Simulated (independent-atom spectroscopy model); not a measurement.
Calculated thin-foil intensities (RBEB ionisation, xraylib yields and rates) for an ideal detector. Only a fixed set of main lines is modelled (Kα, Kβ; from Sc Lℓ, Lη, Lα, Lβ1-4,6,15, Lγ1-3; from Gd Mα and Mβ, which are rough), and Siegbahn partners within 80 eV are merged at their weighted mean. Lines under 0.5 % are left out. Conditions: 80 keV beam, spectrum up to 40 keV.

Task: Which composition gives this spectrum?

| energy (keV) | relative intensity |
| --- | --- |
| 2.270 | 68.1 |
| 2.307 | 100.0 |
| 2.362 | 35.6 |
| 2.464 | 6.2 |
| 3.045 | 1.5 |
| 3.443 | 40.1 |
| 3.663 | 16.9 |
| 3.734 | 7.0 |
| 3.905 | 4.8 |
| 4.132 | 2.0 |
| 4.376 | 1.4 |
| 8.953 | 1.8 |
| 10.172 | 3.4 |
| 10.268 | 30.4 |
| 11.931 | 1.5 |
| 12.213 | 11.4 |
| 12.269 | 6.4 |
| 12.390 | 1.6 |
| 14.291 | 2.3 |
| 25.044 | 2.4 |
| 25.271 | 4.5 |
| 28.471 | 1.3 |

In this model the signal per atom, relative to the largest, is 1.00 for the peak at 2.270, 0.588 for the peak at 2.307, 0.589 for the peak at 3.443.

A. Tl₂Sn₂S₃
B. Tl₂SnS₃
C. Tl₂Sn₃S₆
D. Tl₂Sn₂S₅

Result: D. Assignments: 2.270 Tl Mα1,2, 2.307 S Kα1,2, 2.362 Tl Mβ, 2.464 S Kβ1,3, 3.045 Sn Lℓ, 3.443 Sn Lα1,2, 3.663 Sn Lβ1, 3.734 Sn Lβ3,4, 3.905 Sn Lβ2,15, 4.132 Sn Lγ1, 4.376 Sn Lγ2,3, 8.953 Tl Lℓ, 10.172 Tl Lα2, 10.268 Tl Lα1, 11.931 Tl Lβ4, 12.213 Tl Lβ1, 12.269 Tl Lβ2,15, 12.390 Tl Lβ3, 14.291 Tl Lγ1, 25.044 Sn Kα2, 25.271 Sn Kα1, 28.471 Sn Kβ1,3. Intensity over signal per atom gives Tl 68.1/1.00 ≈ 68, S 100.0/0.588 ≈ 170, Sn 40.1/0.589 ≈ 68, in the ratio 2 : 5 : 2.
